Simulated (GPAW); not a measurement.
# TiSe2 (P-3m1) in GPAW: further runs, part 2 of 2

GPAW 26.7.0. Earlier steps stand in the parts before.

### 3 Band structure, PBE+U

The COD entry that gives the cell may itself be a prediction, so a difference from it is no test against experiment.

The input, run.py:

```python
from ase.dft.bandgap import bandgap
from ase.io import read, write
from ase.units import GPa
from gpaw import GPAW, PW

atoms = read('TiSe2.xyz')

calc = GPAW(mode=PW(600),
            xc='PBE',
            kpts={'size': (6, 6, 3), 'gamma': True},
            occupations={'name': 'fermi-dirac', 'width': 0.05},
            setups={'Ti': ':d,6.2'},
            nbands=24,
            convergence={'density': 1e-05, 'energy': 1e-05},
            maxiter=150,
            txt='gpaw.txt')
atoms.calc = calc
energy = atoms.get_potential_energy()
forces = atoms.get_forces()
stress = atoms.get_stress()
calc.write('gs.gpw')
write('result.traj', atoms)
print(f'Energy: {energy:.6f} eV')
print('Forces (eV/A):')
print(forces.round(4))
print('Stress (GPa):', (stress / GPa).round(3))
print('Fermi level:', round(calc.get_fermi_level(), 4), 'eV')
print(f'Gap: {bandgap(calc)[0]:.4f} eV, direct: {bandgap(calc, direct=True)[0]:.4f} eV')

path = atoms.cell.bandpath('GMKGALHA,LM,KH', npoints=80, eps=1e-4)
bs_calc = calc.fixed_density(kpts=path, symmetry='off', nbands=38,
                             convergence={'bands': 'CBM+6.0', 'eigenstates': 1e-6}, txt='bands.txt')
bs = bs_calc.band_structure()
bs.write('bs.json')
print(f'Gap on the path: {bandgap(bs_calc)[0]:.4f} eV')
```

The input, TiSe2.xyz:

```xyz
3
Lattice="3.5360000000 0.0000000000 0.0000000000 -1.7680000000 3.0622658278 0.0000000000 0.0000000000 0.0000000000 6.0040000000" Properties=species:S:1:pos:R:3 pbc="T T T"
Se     1.7680000002      1.0207552758      4.4717792000
Se    -0.0000000002      2.0415105520      1.5322208000
Ti     0.0000000000      0.0000000000      0.0000000000
```

Potentials or basis: GPAW PAW data sets (gpaw-data 1.2.1), pw.

The run is started by

```bash
OMP_NUM_THREADS=1 python run.py
```

The run converged. Its results:

```yaml
Free_energy: -12.6562 eV
Pressure: 6.2 GPa
Largest_force: 0.262 eV/Å
Band_gap_on_the_k_mesh: 0.29 eV, indirect (least direct gap 0.95 eV)
Band_gap_along_the_path: 0.23 eV, indirect (least direct gap 0.95 eV)
```

Forces in eV/Å, atoms in the order of the input:
```
Se   0.000  0.000 -0.262
Se   0.000  0.000  0.262
Ti   0.000  0.000  0.000
```

Stress tensor (GPa, compression positive):
```
6.81 0.00 0.00
0.00 6.81 0.00
0.00 0.00 5.05
```

Levels at the corners of the path, in eV from the valence-band top:
| point | band 10 | band 11 | band 12 | band 13 | band 14 | band 15 |
| --- | --- | --- | --- | --- | --- | --- |
| Γ | -0.27 | 0.00 | 0.00 | 0.95 | 0.95 | 1.34 |
| M | -3.17 | -2.87 | -1.92 | 0.36 | 1.99 | 2.38 |
| K | -3.07 | -3.07 | -2.95 | 1.79 | 1.79 | 1.88 |
| Γ | -0.27 | 0.00 | 0.00 | 0.95 | 0.95 | 1.34 |
| A | -2.85 | -0.21 | -0.21 | 0.96 | 0.96 | 1.85 |
| L | -3.06 | -1.73 | -1.55 | 0.23 | 1.83 | 2.47 |
| H | -3.66 | -2.63 | -2.63 | 1.94 | 1.98 | 1.98 |
| A | -2.85 | -0.21 | -0.21 | 0.96 | 0.96 | 1.85 |
| L | -3.06 | -1.73 | -1.55 | 0.23 | 1.83 | 2.47 |
| M | -3.17 | -2.87 | -1.92 | 0.36 | 1.99 | 2.38 |
| K | -3.07 | -3.07 | -2.95 | 1.79 | 1.79 | 1.88 |
| H | -3.66 | -2.63 | -2.63 | 1.94 | 1.98 | 1.98 |

Caveat: this functional lacks dispersion, which binds the layers, so the pressure and a relaxed spacing across them are unreliable.

### 4 Band structure, PBE, spin-orbit coupling, no magnetisation

Changes to run.py since step 3:

```diff
@@ -1 +1,2 @@
+import numpy as np
 from ase.dft.bandgap import bandgap
@@ -4,2 +5,3 @@
 from gpaw import GPAW, PW
+from gpaw.spinorbit import soc_eigenstates
 
@@ -11,3 +13,2 @@
             occupations={'name': 'fermi-dirac', 'width': 0.05},
-            setups={'Ti': ':d,6.2'},
             nbands=24,
@@ -35 +36,7 @@
 print(f'Gap on the path: {bandgap(bs_calc)[0]:.4f} eV')
+
+soc = soc_eigenstates(bs_calc, theta=54.7, phi=45)
+np.savetxt('soc_bands.dat', soc.eigenvalues(), fmt='%.4f')
+mesh = soc_eigenstates('gs.gpw', theta=54.7, phi=45)
+np.savetxt('soc_mesh.dat', mesh.eigenvalues(), fmt='%.4f')
+print('Fermi level with spin-orbit coupling:', round(mesh.fermi_level, 4), 'eV')
```

TiSe2.xyz is that of step 3.

The run is started by

```bash
OMP_NUM_THREADS=1 python run.py
```

Results (log left out):

| Item | Value |
| --- | --- |
| Free energy | -16.9794 eV |
| Pressure | 1.4 GPa |
| Largest force | 0.125 eV/Å |
| Band gap along the path | none (metal or under the smearing width) |

Forces in eV/Å, atoms in the order of the input:
```
Se   0.000  0.000 -0.125
Se   0.000  0.000  0.125
Ti   0.000  0.000  0.000
```

Stress tensor (GPa, compression positive):
```
0.86 0.00 0.00
0.00 0.86 0.00
0.00 0.00 2.60
```

Levels at the corners of the path, in eV from the Fermi level:
```csv
point,band 21,band 22,band 23,band 24,band 25,band 26,band 27,band 28
Γ,0.46,0.46,0.47,0.47,0.48,0.48,0.63,0.63
M,-2.28,-2.28,-1.39,-1.39,0.10,0.10,1.36,1.36
K,-2.57,-2.57,-2.35,-2.35,1.11,1.11,1.61,1.61
Γ,0.46,0.46,0.47,0.47,0.48,0.48,0.63,0.63
A,0.08,0.08,0.41,0.41,0.45,0.45,0.45,0.45
L,-1.28,-1.28,-0.93,-0.93,-0.15,-0.15,1.36,1.36
H,-2.09,-2.09,-2.05,-2.05,1.11,1.11,1.25,1.25
A,0.08,0.08,0.41,0.41,0.45,0.45,0.45,0.45
L,-1.28,-1.28,-0.93,-0.93,-0.15,-0.15,1.36,1.36
M,-2.28,-2.28,-1.39,-1.39,0.10,0.10,1.36,1.36
K,-2.57,-2.57,-2.35,-2.35,1.11,1.11,1.61,1.61
H,-2.09,-2.09,-2.05,-2.05,1.11,1.11,1.25,1.25
```

Caveat: spin-orbit coupling was added after a scalar SCF, so levels and gaps hold it while energy, forces, pressure and moments don't; this program's spin-orbit splittings come out too wide for heavy elements; this functional lacks dispersion, which binds the layers, so the pressure and a relaxed spacing across them are unreliable.

### 5 Equation of state, PBE

The input, run.py:

```python
from ase.eos import EquationOfState
from ase.io import Trajectory, read
from ase.units import GPa
from gpaw import GPAW, PW, setup_paths

setup_paths.insert(0, '.')

atoms = read('TiSe2.xyz')

traj = Trajectory('eos.traj', 'w')
volumes, energies = [], []
for x in [0.94, 0.96, 0.98, 1.0, 1.02, 1.04, 1.06]:
    a = atoms.copy()
    a.set_cell(atoms.cell * x**(1 / 3), scale_atoms=True)
    calc = GPAW(mode=PW(600),
                xc='PBE',
                kpts={'size': (6, 6, 3), 'gamma': True},
                occupations={'name': 'fermi-dirac', 'width': 0.05},
                nbands=24,
                convergence={'density': 1e-05, 'energy': 1e-05},
                maxiter=150,
                txt=f'eos-{x:.2f}.txt')
    a.calc = calc
    energies.append(a.get_potential_energy(force_consistent=True))
    volumes.append(a.get_volume())
    p = -a.get_stress()[:3].mean() / GPa
    calc.write(f'eos-{x:.2f}.gpw')
    traj.write(a)
    print(f'{x:.2f} {volumes[-1]:10.4f} A^3 {energies[-1]:14.6f} eV {p:9.3f} GPa', flush=True)

v0, e0, B = EquationOfState(volumes, energies, eos='birchmurnaghan').fit()
print(f'V0 = {v0:.4f} A^3, E0 = {e0:.6f} eV, B0 = {B / GPa:.2f} GPa')
```

TiSe2.xyz is that of step 4.

Potentials or basis: PAW data sets generated in the run's folder for this functional, pw.

The run is started by

```bash
gpaw-setup -f PBE Se Ti
OMP_NUM_THREADS=1 python run.py
```

The run converged. Its results:

* Equilibrium volume: 22.12 Å³/atom
* Bulk modulus at fixed shape and positions: 79 GPa
* Pressure derivative of the bulk modulus: 4.0

Energy against volume, from the lowest point:
| volume (Å³/atom) | energy (meV/atom) |
| --- | --- |
| 20.371 | 39.29 |
| 20.804 | 21.49 |
| 21.237 | 9.36 |
| 21.671 | 2.37 |
| 22.104 | 0.00 |
| 22.538 | 1.89 |
| 22.971 | 7.59 |

Caveat: the cell was scaled at fixed shape and fractional positions, which overstates the stiffness of a crystal with free parameters, most of all of layers and chains; this functional lacks dispersion, which binds the layers, so the pressure and a relaxed spacing across them are unreliable.

### 6 Summary

| task | level | potentials or basis | spin | U | band path | band points | spin axis theta (degrees) | spin axis phi (degrees) | pressure (GPa) | largest force (eV/Å) |
| --- | --- | --- | --- | --- | --- | --- | --- | --- | --- | --- |
| band structure | r2SCAN | GPAW PAW data sets (gpaw-data 1.2.1), pw | SOC, no magnetisation | - | GMKGALHA,LM,KH | 60 | 0 | 0 | 0.8 | 0.10 |
| band structure | PBE+U | GPAW PAW data sets (gpaw-data 1.2.1), pw | off | Ti d U = 6.2 eV | GMKGALHA,LM,KH | 80 | - | - | 6.2 | 0.26 |
| band structure | PBE | GPAW PAW data sets (gpaw-data 1.2.1), pw | SOC, no magnetisation | - | GMKGALHA,LM,KH | 80 | 54.7 | 45 | 1.4 | 0.13 |
| equation of state | PBE | PAW data sets generated in the run's folder for this functional, pw | off | - | - | - | - | - | - | - |

Alike in all rows: cell as given; k mesh 6 × 6 × 3; cutoff (eV) 600; smearing fermi-dirac 0.05 eV.

Caveats: this functional lacks dispersion, which binds the layers, so the pressure and a relaxed spacing across them are unreliable (some runs); spin-orbit coupling was added after a scalar SCF, so levels and gaps hold it while energy, forces, pressure and moments don't (some runs); this program's spin-orbit splittings come out too wide for heavy elements (some runs); the PAW data sets were made with another functional, which shifts forces and pressure a little (some runs); the cell was scaled at fixed shape and fractional positions, which overstates the stiffness of a crystal with free parameters, most of all of layers and chains (some runs).

Total energies depend on the potentials used, so only differences within one code and one set of settings carry meaning.
